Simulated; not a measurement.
LiHPd: what symmetry allows forces and stress to be

```
Li H Pd
1.0
     2.69052   -0.11118    0.00000
    -0.11118    2.75178    0.00000
     0.00000    0.00000    3.78387
Li H Pd
1 1 1
Cartesian
  1.2897 1.3203 1.9216
  1.2897 1.3203 0.0099
  0.0000 0.0000 -0.0395
```

Theory: DFT PBE, scalar-relativistic, plane waves, PAW.

Settings: cutoff 420 eV, Γ-centred mesh 14×14×10 on the computed 3-atom cell, Gaussian smearing of 0.10 eV; no spin polarisation.

This distorted cell has space group P2, with 2 operations.

Q: Without a calculation: in which directions can each atom feel a force?

A: A force must be left unchanged by every operation that keeps its atom in place, so it lies in the space that those operations leave fixed. Atoms that the group maps onto each other feel forces of one size.
```
atom site symmetry operations at the site equivalent to atom allowed force (Cartesian)
 Li1              2                       2                   1   along (0.00, 0.00, 1.00)
  H2              2                       2                   2   along (0.00, 0.00, 1.00)
 Pd3              2                       2                   3   along (0.00, 0.00, 1.00)
```

That leaves 3 independent force components of 9, tied by 1 condition that the forces sum to zero, so 2 remain. A relaxation in this cell that keeps the symmetry moves the atoms in these directions alone.

Q: And the stress tensor?

A: It must be invariant under the point group, which leaves 4 independent components: yz, xz vanish.

Q: Do the computed values obey this?

A: Yes. Forces (eV/Å):
```
Li1  0.000  0.000 -0.264
H2   0.000  0.000 -0.006
Pd3  0.000  0.000  0.270
```

Stress (GPa, compression positive, xx yy zz yz xz xy): 15.71 10.52 8.07 0.00 0.00 2.84. The program imposes the same operations on density, forces and stress, so this confirms the analysis and is no independent test of the calculation.

The PBE single point behind this (3 atoms in its input) took 39 s of wall time on one thread (processor not recorded). Command: `dft run input.yaml --threads 1 --pin off --max-ram 1331MiB --backend cpu --events-out ev --progress --plain --runs-dir out`. The program was a development build.
